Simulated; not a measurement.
# Bi2Rh: reading a single point

```
Bi Rh
1.0
     6.98692    0.00000    0.00000
     0.00000    6.85951    0.00000
    -3.27067    0.00000    6.22047
Bi Rh
8 4
Direct
  0.35400 0.35900 0.16800
  0.64600 0.85900 0.33200
  0.64600 0.64100 0.83200
  0.35400 0.14100 0.66800
  0.16200 0.63800 0.36800
  0.83800 0.13800 0.13200
  0.83800 0.36200 0.63200
  0.16200 0.86200 0.86800
  0.27000 0.00000 0.28000
  0.73000 0.50000 0.22000
  0.73000 0.00000 0.72000
  0.27000 0.50000 0.78000
```

Method: r2SCAN, no spin polarisation; PAW, plane waves to 500 eV, 5×5×5 Γ-centred mesh, fermi-dirac occupations (width 0.1 eV), atoms fixed.

(1) What do density and ELF say about some of the short contacts?

(2) Metal or insulator?

(3) What is the formation energy?

(4) What does the stress say?

Origin: a database entry at a rescaled volume.

## Answers

(1) Bi–Rh at 2.66 Å: least valence density 0.44 e/Å³ and ELF 0.36 there. Bi–Bi at 3.03 Å: least valence density 0.32 e/Å³ and ELF 0.58 there. Both are smooth PAW fields, read partly inside the augmentation spheres.

(2) It is a metal, with about 2.5 states/eV a cell as the mean within 0.25 eV of the Fermi level, mostly Bi p (55 %) and Rh d (34 %).

(3) -0.20 eV an atom against the elements' usual phases (free molecules for gases, crystals otherwise, with no correction for O₂ or N₂), so it is bound against them; other compounds may still compete. Relaxing would lower it.

(4) The pressure is 0.2 GPa (compression positive), so with the atoms held at these fractions the cell is close to zero pressure.

Run time: the run behind this (12 atoms in its input) took 4.4 min of wall time on one thread (processor not recorded). The program was a development build.
